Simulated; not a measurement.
Runs of the program on ZnS. The structure is cubic, space group F-43m (No. 216). Conventional cell: a = 5.404 Å, b = 5.404 Å, c = 5.404 Å, α = 90.00°, β = 90.00°, γ = 90.00°. Zn (site symmetry -43m) is surrounded by 4 S at 2.34 Å. S (site symmetry -43m) is surrounded by 4 Zn at 2.34 Å.

| task | level | potentials or basis | k mesh | cutoff (eV) | basis error allowed | gap on the mesh (eV) | pressure (GPa) |
| --- | --- | --- | --- | --- | --- | --- | --- |
| single point | PBE | all-electron PAW datasets made for the crystal | 6 × 6 × 6 | 280 | - | 2.11 | (a) |
| single point | PBE0 | all-electron PAW datasets made for the crystal | 6 × 6 × 6 | 310 | - | (c) | 0.7 |
| band structure | r2SCAN | all-electron LAPW, scalar-relativistic | 9 × 9 × 9 | 280 | 0.001 eV/atom | 2.67 | -0.6 |
| single point | PBEsol | all-electron PAW datasets made for the crystal | 6 × 6 × 6 | 280 | - | 1.97 | -1.9 |
| band structure | LDA | all-electron LAPW, scalar-relativistic | 9 × 9 × 9 | 281 | 0.001 eV/atom | 1.86 | (d) |
| single point | HSE06 | all-electron PAW datasets made for the crystal | 6 × 6 × 6 | 310 | - | 3.34 | (b) |

Alike in all rows: no spin polarisation; cell as given; smearing fermi-dirac 0.05 eV.

**Question.** Estimate the missing entries.

**Answer.** (a) 1.6; (b) 0.9; (c) 4.01; (d) -4.5.

The runs don't all hold the same shells in valence.

Time and hardware: 6 timed runs behind this (inputs of 2 atoms) needed 2.7 s to 3.3 min of wall time each (median 16 s), on 1 to 2 threads of various AMD EPYC and Arm Neoverse processors. Of these: PBEsol single point, 2.7 s on 2 threads; PBE0 single point, 3.3 min on one thread. This isn't a like-for-like benchmark. The hosts were shared, and the program was a development build.
